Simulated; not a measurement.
KI (Fm-3m) from a database of computed structures, relaxed with r2SCAN: it is cubic, Fm-3m (No. 225); conventional cell a = 7.089 Å, 44.53 Å³ an atom. K is surrounded by 6 I at 3.54 Å; I is surrounded by 6 K at 3.54 Å. One-shot G0W0@PBE in a PAW code on a 4×4×4 mesh (contour deformation, no spin-orbit coupling), from a PBE gap of 3.943 eV over the mesh points (the G0W0 gap is direct on the mesh); the number N of bands summed and the screening cutoff rise together. Calculated for a static, non-magnetic cell.

```csv
N,cutoff (eV),1000/N,G0W0 gap (eV)
278,120,3.597,6.061
672,220,1.488,6.135
```

Q: Lay a straight line in 1000/N through these rows.

A: The slope is -0.0351 eV per unit of 1000/N and the intercept 6.187 eV.

Q: Predict the gap at N = 1225 (300 eV).

A: 6.187 + (-0.0351) × 0.816 = 6.158 eV; the run gives 6.148 eV, -0.010 eV from the line.

Q: With that run's result added, what limit do the last two rows suggest?

A: Their slope is (6.148 − 6.135)/(0.816 − 1.488) = -0.0193, which meets 1/N = 0 at 6.16 eV, against 6.187 eV from the first line. The slope flattens, so the first line overshoots; the k mesh isn't extrapolated.

Spin-orbit coupling is left out, which matters wherever the heavy atoms make up the band edges.

Timing: 3 timed runs behind this (inputs of 2 atoms) took 7.5 to 17 s of wall time each, on one NVIDIA H100 GPU, with 4 threads of AMD EPYC 7R13 (Zen 3). The hosts were shared with other jobs. The program was a development build.
